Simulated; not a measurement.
**BaBiAu: single run**

The input file (plane waves):

```yaml
crystal:
  lattice:
    - [2.421688, 4.194486, 0.0]
    - [-2.421688, 4.194486, 0.0]
    - [0.0, 0.0, 9.160384]
  atoms:
    - { symbol: Bi, position: [0.3333, 0.3334, 0.75] }
    - { symbol: Bi, position: [0.6666, 0.6667, 0.25] }
    - { symbol: Au, position: [0.0, 0.0, 0.0] }
    - { symbol: Au, position: [0.0, 0.0, 0.5] }
    - { symbol: Ba, position: [0.3333, 0.3334, 0.25] }
    - { symbol: Ba, position: [0.6666, 0.6667, 0.75] }
  symmetry: { tolerance: 0.0003 }
kpoints:
  mp_grid: { grid: [4, 4, 2], shift: [0, 0, 0] }
magnetization:
  spin_polarized: false
scf:
  occupations: { method: gaussian, width: 0.1268 }
  mixing: { algorithm: anderson, beta: 0.2, ndim: 16 }
hamiltonian:
  pseudopotentials: { kind: paw }
  xc: pbe
basis:
  ecutwfc: 420
  ecutrho_ratio: 9
output:
  forces: true
  stress: true
  eigenvalues: true
  write_density: true
  write_potential: true
  elf: true
  volumetric_format: npy
```

Run with:

```bash
dft run input.yaml --threads 1 --pin off --max-ram 2560MiB --backend cpu --events-out ev --progress --plain --runs-dir out
```

Origin of the cell: a database entry, scaled a little.

Output (shortened):

```
SCF iter   1: F=—  HF=-62987.397018 eV  Δρ=3.49e-3  dr2=5.60e-2
SCF iter   2: F=—  HF=-62987.392406 eV  Δρ=2.55e-3  dr2=2.97e-2  κ⁻¹=1.0e0(r=1)
SCF iter   3: F=—  HF=-62987.387840 eV  Δρ=1.40e-3  dr2=8.27e-3  κ⁻¹=1.6e-3(r=2)
SCF iter   4: F=—  HF=-62987.386763 eV  Δρ=1.00e-3  dr2=3.57e-3  κ⁻¹=1.8e-4(r=3)
SCF iter   5: F=—  HF=-62987.386098 eV  Δρ=5.13e-4  dr2=6.11e-4  κ⁻¹=1.3e-5(r=4)
SCF iter   6: F=—  HF=-62987.386088 eV  Δρ=2.60e-4  dr2=2.03e-4  κ⁻¹=1.1e-6(r=5)
SCF iter   7: F=—  HF=-62987.386068 eV  Δρ=1.36e-4  dr2=2.06e-5  κ⁻¹=1.1e-6(r=6)
SCF iter   8: F=—  HF=-62987.386087 eV  Δρ=2.59e-5  dr2=1.90e-6  κ⁻¹=2.8e-8(r=7)
SCF iter   9: F=—  HF=-62987.386087 eV  Δρ=2.00e-5  dr2=3.51e-7  κ⁻¹=2.6e-8(r=8)
SCF iter  10: F=-62987.386087 eV  HF=-62987.386087 eV  Δρ=7.61e-6  dr2=6.54e-8
SCF 1 converged in 10 iterations: F = -62987.386087 eV  dr2 = 6.54e-8
SCF converged after 10 iterations
Stability not checked: this state was not tested for a lower state beside it, because the mixer in use, unlike msr1, does not test its closes by its own steps (another_mixer; see scf.mixing.algorithm and scf.lower_state_search)
Free energy (F): -62987.386087 eV
Harris-Foulkes:  -62987.386087 eV  (|F-HF|=4.70e-8)
Internal energy: -62987.359187 eV  (E = F + TS)
E sigma→0 (E₀):  -62987.372637 eV
Entropy (-TS):   -0.026901 eV (-4.483 meV/atom)
Fermi energy:    11.027971 eV
--- Per-component energies (eV) ---
  E_band       = -963.077113
  E_kinetic    = 2175.253007
  E_local      = -9027.199480  (includes V_loc(G=0)·N_el)
  E_nonlocal   = 1382.066289
  E_hartree    = 3497.274089
  E_xc         = -1101.387942
  E_vxc        = -1119.074012  (∫ρ·V_xc dr)
  E_paw        = -51192.836051  (= ΣΔE_a)
  E_vpaw       = -1368.683373  (= ΣTr[D̂ρ^β])
  E_aug_tail   = -0.000029  (compensation charges beyond the density's cutoff)
  E_ewald      = -8720.529070
  E_smearing   = -0.026901  (= −TS)
  Σ components = -62987.386087   (vs F -62987.386087, Δ=0.00e0)
--- Forces (eV/Å), atoms counted from 1 ---
  atom   1  Bi     0.000000     0.000000     0.000000
  atom   2  Bi     0.000000    -0.000000     0.000000
  atom   3  Au    -0.000000    -0.000000     0.000000
  atom   4  Au     0.000000     0.000000     0.000000
  atom   5  Ba     0.000000     0.000000     0.000000
  atom   6  Ba    -0.000000    -0.000000     0.000000
  max |Σ_I F_I| component: 9.25e-18 eV/Å
--- Stress (GPa, compression-positive) ---
       23.049122       0.000000       0.000000
        0.000000      23.049122       0.000000
        0.000000       0.000000      -5.705925
  P = ⅓ Tr σ = 13.4641 GPa (134.641 kbar)
```

Caveats: no spin-orbit coupling, though heavy elements are present; the k mesh is coarse if the cell is a metal.

The run took 4.7 s of wall time on 1 CPU thread(s) of a shared host, from the program's own first density.
